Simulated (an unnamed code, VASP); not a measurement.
TlCl: VASP beside the unnamed code

```
Tl Cl
1.0
     3.83400    0.00000    0.00000
     0.00000    3.83400    0.00000
     0.00000    0.00000    3.83400
Tl Cl
1 1
Direct
  0.00000 0.00000 0.00000
  0.50000 0.50000 0.50000
```

Alike in both runs: task single point; functional PBE; k mesh 7 × 7 × 7; occupations gaussian, width 0.012 eV; no spin polarisation.

|  | VASP | unnamed code |
| --- | --- | --- |
| version | VASP 6.6.1 | unnamed code |
| potentials or method | VASP PAW PBE potentials, release 64 (Tl_d, Cl) | unnamed-code PAW |
| plane-wave cutoff (eV) | 520 | 420 |
| valence electrons in the cell | 20 | 20 |

The unnamed code gave:

* gap on the k mesh at the Fermi level (eV): 2.54
* least direct gap on the mesh (eV): 2.54
* pressure (GPa): 1.3

Task: What did VASP give for the same quantities?

Result: gap on the k mesh at the Fermi level (eV): 2.54; least direct gap on the mesh (eV): 2.54; pressure (GPa): 1.2.

The functional is the same, so the differences come from potentials, cutoffs and numerics.

Caveats: spin-orbit coupling is left out, which as a rule narrows the gap of such compounds by several tenths of an eV; an odd mesh through Γ misses points on the zone boundary, where band edges often lie (VASP); odd divisions of the mesh miss points on the zone boundary, where band edges often lie, so the gap on the mesh can be too wide (unnamed code).

How long it took:

- unnamed code: 2.3 s of wall time on 2 threads of an Intel Xeon at 2.5 GHz (Skylake/Cascade Lake), started by `dft run input.yaml --threads 2 --pin off --max-ram 5632MiB --backend cpu --events-out ev --progress --plain --runs-dir out`.

Each time is that of a single run on a shared host, so it is rough. A run may also have computed things that aren't shown. The unnamed code was a development build.
